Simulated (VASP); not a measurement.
Set up this calculation in VASP 6.6.1, as the native input.

- Task: relaxation of cell and atoms
- Functional: PBEsol
- Potentials or basis: VASP PAW PBE potentials, release 64 (Nb_sv, B_h)
- Cutoff: 900 eV
- k mesh: 15 × 15 × 12
- Occupations: gaussian, width 0.1 eV
- Spin: no spin polarisation
- Further INCAR settings: ALGO = Normal; EDIFF = 1e-07; IBRION = 2; EDIFFG = -0.002; NSW = 80; ISIF = 3

The structure of NbB2 lies in POSCAR:

```
NbB2
1.0
    3.0860000000      0.0000000000      0.0000000000
   -1.5430000000      2.6725544000      0.0000000000
    0.0000000000      0.0000000000      3.3060000000
Nb B
1 2
Direct
    0.0000000000      0.0000000000      0.0000000000
    0.3333333300      0.6666666700      0.5000000000
    0.6666666700      0.3333333300      0.5000000000
```

One way to write it, as run:

INCAR

```
SYSTEM = NbB2
PREC     = Accurate       ! precision mode
ENCUT    = 900            ! plane-wave cutoff, eV
EDIFF    = 1E-7           ! SCF threshold, eV
ISMEAR   = 0              ! smearing method
SIGMA    = 0.1            ! smearing width, eV
LREAL    = .FALSE.        ! projectors in reciprocal space
LASPH    = .TRUE.         ! aspherical terms in the spheres
NELM     = 100            ! most SCF steps
ALGO     = Normal         ! electronic algorithm
ISIF     = 3              ! what is computed and relaxed
LWAVE    = .FALSE.        ! write WAVECAR
LCHARG   = .FALSE.        ! write CHGCAR
GGA      = PS             ! functional
IBRION   = 2              ! ionic algorithm
NSW      = 80             ! ionic steps
EDIFFG   = -0.002         ! ionic threshold
KPAR     = 4
```

KPOINTS

```
Automatic mesh
0
G
  15 15 12
  0 0 0
```

Potentials or basis: VASP PAW PBE potentials, release 64 (Nb_sv, B_h).

Command:

```console
$ cat potpaw_PBE.64/Nb_sv/POTCAR potpaw_PBE.64/B_h/POTCAR > POTCAR
$ mpirun -np 4 vasp_std > vasp.out
```

Results of the run:

```json
{"Energy gained by relaxing": "0.4 meV/atom", "Ionic steps": "5", "Pressure after relaxing": "0.0 GPa", "Band gap on the k mesh": "none (metal or under the smearing width)"}
```

Caveat: the PAW data sets were made with another functional, which shifts forces and pressure a little.

It took 110 s on 4 MPI ranks on Intel(R) Xeon(R) Platinum 8259CL CPU @ 2.50GHz (Skylake/Cascade Lake), on a shared host, peak memory 0.3 GiB a rank.
